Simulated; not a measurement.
A run of the program:

The input input.yaml:

```yaml
crystal:
  lattice:
    - [3.801716, 0.0, 0.0]
    - [0.0, 3.801716, 0.0]
    - [0.0, 0.0, 3.801716]
  atoms:
    - { symbol: Mn, position: [0.0, 0.0, 0.0], spin: 4.0 }
    - { symbol: Ca, position: [0.5, 0.5, 0.5] }
    - { symbol: O, position: [0.0, 0.0, 0.5] }
    - { symbol: O, position: [0.0, 0.5, 0.0] }
    - { symbol: O, position: [0.5, 0.0, 0.0] }
hamiltonian:
  xc: pbe
  pseudopotentials: { kind: paw }
magnetization:
  spin_polarized: true
kpoints:
  mp_grid: { grid: [7, 7, 7] }
scf:
  occupations: { method: fermi_dirac, width: 0.05 }
output:
  forces: true
  stress: true
  eigenvalues: true
  write_density: true
  write_potential: true
  elf: true
  volumetric_format: npy
```

Potentials or basis: built-in PAW.

Run with:

```console
$ dft run input.yaml --threads 2 --pin off --max-ram 5120MiB --backend cpu --events-out ev --progress --plain --runs-dir out
```

Hardware: 2 threads of Arm Neoverse V1 (shared host).

**Question.** How long does it take, and how much memory?

**Answer.** It took 3.7 s on 2 threads of Arm Neoverse V1 (shared host), peak memory 0.35 GiB. Counts: scf iterations 12, plane waves 1045, k points 20, bands 29.
